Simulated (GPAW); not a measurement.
A run of GPAW 26.7.0 is set up as follows.

The input run.py:

```python
from ase import Atoms
from ase.eos import EquationOfState
from ase.io import Trajectory
from ase.units import GPa
from gpaw import GPAW, PW

atoms = Atoms(['Zr', 'Se', 'Se', 'Se', 'Se', 'Ti'],
              cell=[[6.1, 0.0, 0.0],
                    [0.0, 3.669, 0.0],
                    [0.0, 0.0, 6.2]],
              scaled_positions=[[0.0, 0.5, 0.5],
                                [0.75, 0.5, 0.17],
                                [0.25, 0.5, 0.83],
                                [0.75, 0.0, 0.67],
                                [0.25, 0.0, 0.33],
                                [0.0, 0.0, 0.0]],
              pbc=True)

traj = Trajectory('eos.traj', 'w')
volumes, energies = [], []
for x in [0.94, 0.96, 0.98, 1.0, 1.02, 1.04, 1.06]:
    a = atoms.copy()
    a.set_cell(atoms.cell * x**(1 / 3), scale_atoms=True)
    calc = GPAW(mode=PW(600),
                xc='LDA',
                kpts={'size': (3, 5, 3), 'gamma': True},
                occupations={'name': 'fermi-dirac', 'width': 0.05},
                nbands=43,
                convergence={'density': 1e-05, 'energy': 1e-05},
                maxiter=150,
                txt=f'eos-{x:.2f}.txt')
    a.calc = calc
    energies.append(a.get_potential_energy(force_consistent=True))
    volumes.append(a.get_volume())
    p = -a.get_stress()[:3].mean() / GPa
    calc.write(f'eos-{x:.2f}.gpw')
    traj.write(a)
    print(f'{x:.2f} {volumes[-1]:10.4f} A^3 {energies[-1]:14.6f} eV {p:9.3f} GPa', flush=True)

v0, e0, B = EquationOfState(volumes, energies, eos='birchmurnaghan').fit()
print(f'V0 = {v0:.4f} A^3, E0 = {e0:.6f} eV, B0 = {B / GPa:.2f} GPa')
```

Potentials or basis: the program's PAW data sets (release 1.2.1) made for this functional, pw.

The run is started by

```bash
$ OMP_NUM_THREADS=1 python run.py
```

Estimate the pressure derivative of the bulk modulus.

4.0.

What does it give for the equilibrium volume?

23.03 Å³/atom.

Energy against volume, from the lowest point:
```
volume (Å³/atom)  energy (meV/atom)
          21.739              21.37
          22.202               8.43
          22.664               1.50
          23.127               0.00
          23.589               3.41
          24.052              11.26
          24.515              23.10
```

Caveat: the cell was scaled at fixed shape and fractional positions, which overstates the stiffness of a crystal with free parameters, most of all of layers and chains.

The LDA equation of state behind this (6 atoms in its input) took 7.2 min of wall time on one thread of Arm Neoverse V2. The host was shared with other jobs, which can slow a run.
